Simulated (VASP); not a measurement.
# How much does the functional matter? G0W0, oxides

VASP 6.6.1; each system has one starting cell and one k mesh. ENCUT: 500 eV. GW scheme: G0W0; Iterations: 1; Orbital cutoff (eV): 500; Empty bands, in units of the plane waves under the response cutoff: 1.

LDA runs on LDA potentials, the others on PBE ones.

Quasiparticle gap on the mesh (eV):

| Functional | MgO (P-6m2) | TiO₂ (R-3m) | SnO (Pmn2_1) | PbO (P4/nmm) |
|---|---|---|---|---|
| LDA | 5.22 | 5.56 | 2.72 | 1.52 |
| PBE | 5.16 | 5.49 | 2.68 | 1.43 |
| PBEsol | 5.20 | 5.58 | 2.70 | 1.50 |
| HSE06 | 6.05 | 5.84 | 3.21 | 1.92 |
| r2SCAN | 5.62 | 5.43 | 2.88 | ? |

What does r2SCAN give for PbO (P4/nmm)?

Answer: 1.62.

Gap of the starting point on the mesh (eV):

| Functional | MgO (P-6m2) | TiO₂ (R-3m) | SnO (Pmn2_1) | PbO (P4/nmm) |
|---|---|---|---|---|
| LDA | 2.98 | 2.74 | 2.13 | 1.08 |
| PBE | 3.03 | 2.83 | 2.15 | 1.14 |
| PBEsol | 2.95 | 2.80 | 2.10 | 1.08 |
| HSE06 | 4.65 | 4.52 | 2.94 | 1.87 |
| r2SCAN | 3.79 | 3.22 | 2.45 | 1.44 |

LDA below PBE for every system; PBEsol below PBE for every system; HSE06 above PBE for every system; r2SCAN above PBE for every system.

Limits: The gaps are those between levels on the mesh, so band edges that lie off it aren't seen; not each row is the stable structure of its compound or element; spin-orbit coupling is left out, which matters most with heavy elements; with meshes this small the screening of crystals with small gaps comes out far too strong, so their corrections aren't converged.

## Input for MgO under r2SCAN

INCAR.step1:
```
ALGO = Normal
EDIFF = 1E-8
ENCUT = 500
ISMEAR = 0
KPAR = 4
LASPH = T
LCHARG = F
LMIXTAU = T
LREAL = F
LWAVE = T
METAGGA = R2SCAN
NELM = 150
PREC = Accurate
SIGMA = 0.05
```

INCAR.step2, as INCAR.step1 but for:
```
- ALGO = Normal
- NELM = 150
+ ALGO = Exact
+ ISTART = 1
+ LOPTICS = T
+ NBANDS = 132
+ NELM = 1
```

INCAR.step3:
```
ALGO = EVGW0
ENCUT = 500
ENCUTGW = 200
ISMEAR = 0
ISTART = 1
KPAR = 4
LASPH = T
LCHARG = F
LMIXTAU = T
LREAL = F
LWAVE = F
METAGGA = R2SCAN
NBANDS = 132
NBANDSGW = 8
NELMGW = 1
NOMEGA = 48
PREC = Accurate
PRECFOCK = Fast
SIGMA = 0.05
```

KPOINTS:
```
k-points
0
Gamma
  4 4 4
```

POSCAR:
```
MgO
1.0
    2.9380209034      0.0000000000      0.0000000000
   -1.4690104517      2.5444007392      0.0000000000
    0.0000000000      0.0000000000      2.6796800000
Mg O
1 1
Direct
    0.0000000000      0.0000000000      0.0000000000
    0.3333333333      0.6666666667      0.5000000000
```

Commands (each step's output is kept before the next begins):
```
cat potpaw_PBE.64/Mg_GW/POTCAR potpaw_PBE.64/O_GW/POTCAR > POTCAR
cp INCAR.step1 INCAR
mpirun -np 4 vasp_std > vasp.out
cp INCAR.step2 INCAR
mpirun -np 4 vasp_std > vasp.out
cp INCAR.step3 INCAR
mpirun -np 4 vasp_std > vasp.out
```

Cost: 20 timed runs behind this (inputs of 2 to 4 atoms) needed 22 s to 57 min of wall time each (median 3.2 min), on 4 MPI ranks of various Intel Xeon processors. The hosts were shared, so the times are rough.
